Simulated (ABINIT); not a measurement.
Pt: equation of state with BLYP

Pt:

```
CELL_PARAMETERS angstrom
0.00000 1.96090 1.96090
1.96090 0.00000 1.96090
1.96090 1.96090 0.00000
ATOMIC_POSITIONS crystal
Pt 0.00000 0.00000 0.00000
```

| Item | Value |
| --- | --- |
| Program | ABINIT 10.8.3 (patched build) |
| Task | equation of state |
| Functional | BLYP |
| Potentials or basis | JTH PAW PBE v2.0 |
| Cutoff | 435 eV |
| k mesh | 12 × 12 × 12 |
| Occupations | fermi-dirac, width 0.05 eV |
| Spin | no spin polarisation |

```yaml
Equilibrium_volume: "16.69 Å³/atom (rough: see the caveat)"
Bulk_modulus: 197 GPa (rough)
```

Energy against volume, from the lowest point:
```tsv
volume (Å³/atom)	energy (meV/atom)
14.175	314.38
14.477	227.34
14.778	156.38
15.080	99.66
15.381	55.61
15.683	22.84
15.985	0.00
```

Run time: 58 s on 1 thread of Arm Neoverse V1, with other jobs on the host, peak memory 0.13 GiB.

Caveat: pressures at fixed basis lie under the slope of the energies; the minimum lies near or beyond the end of the volumes run; the PAW data sets were made with another functional, which shifts forces and pressure a little. Spin-orbit coupling is left out, which matters for the levels of Pt.
